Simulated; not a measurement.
Computed with DFT PBE, scalar-relativistic, plane waves, PAW. Settings: cutoff 420 eV, Γ-centred meshes spaced at most about 0.3 Å⁻¹, and about 0.25 Å⁻¹ or finer for metals (2π included), Gaussian smearing. Spin is collinear.

All energies are static (0 K, no zero-point motion).

Two relaxed structures of GaFe3:

A. (parallel moments up to 2.4 μB, small opposite ones on other atoms)

```
Ga Fe
1.0
     3.65556    0.00000    0.00000
     0.00000    3.65556    0.00000
     0.00000    0.00000    3.65556
Ga Fe
1 3
Direct
  0.00000 0.00000 0.00000
  0.00000 0.50000 0.50000
  0.50000 0.00000 0.50000
  0.50000 0.50000 0.00000
```

B. (parallel moments up to 2.4 μB)

```
Ga Fe
1.0
     4.87856    0.00000    0.00000
    -2.43928    4.22495    0.00000
     0.00000    0.00000    2.48600
Ga Fe
1 3
Direct
  0.00000 0.00000 0.50000
  0.50000 0.00000 0.00000
  0.00000 0.50000 0.00000
  0.50000 0.50000 0.00000
```

Task: Which form is favoured at zero pressure, and by what margin per atom?

Result: A is lower, by 266 meV/atom. A has the Cu3Au (L1_2) type, space group Pm-3m (No. 221), 12.2 Å³/atom and no gap on its mesh; B has space group P6/mmm (No. 191), 12.8 Å³/atom and no gap. Counting all near atoms (those within 1.25 times the shortest distance at each site; a plus sign parts nearer from farther groups), A has Ga 12, Fe 12 and B has Ga 2+12, Fe 6+4. The denser one is the lower, and pressure would at first widen the difference. Origin: A, reached from a cell as deposited in COD, among other starts; B, invented.

The magnetic state reached may not be the lowest. Cells relaxed within their symmetry can be saddle points. Some candidate types were left out of the draw beforehand, so a known form may be missing.
